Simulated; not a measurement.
**CaH2: computed properties**

The calculation used DFT PBE, scalar-relativistic, plane waves, PAW.

Cutoff 420 eV; k points 8×8×6 on the computed 6-atom cell (Γ-centred); Gaussian smearing, width 0.02 eV; no spin polarisation.

The structure is relaxed at this level of theory with its symmetry kept. Whether it is the stable form of this composition wasn't checked.

```cif
data_structure
_symmetry_space_group_name_H-M 'P 1'
_symmetry_Int_Tables_number 1
_cell_length_a 3.8123
_cell_length_b 3.8123
_cell_length_c 5.3434
_cell_angle_alpha 90.000
_cell_angle_beta 90.000
_cell_angle_gamma 120.056
_cell_volume 67.22
loop_
_atom_site_label
_atom_site_type_symbol
_atom_site_fract_x
_atom_site_fract_y
_atom_site_fract_z
_atom_site_occupancy
Ca1 Ca 0.16642 0.83358 0.75000 1
Ca2 Ca 0.83358 0.16642 0.25000 1
H1 H 0.83325 0.16675 0.75000 1
H2 H 0.16675 0.83325 0.25000 1
H3 H 0.50000 0.50000 0.50000 1
H4 H 0.50000 0.50000 0.00000 1
```

(1) Formation energy from the elements' standard states (uncorrected)?

(2) Kohn–Sham band gap?

(3) Löwdin character of the top 1 eV of the valence band?

(4) Bader charges (e)?

## Answers

(1) -0.508 eV/atom.

(2) 0.66 eV.

(3) H 1s 89 %, unprojected 11 %.

(4) Ca (2 in the cell) 1.41, H (2 in the cell) -0.72, H (2 in the cell) -0.69.

Run times: 3 timed runs behind this took 4 to 37 s of wall time each, on one thread (processor not recorded). For example: PBE single point, 37 s. The program was a development build.
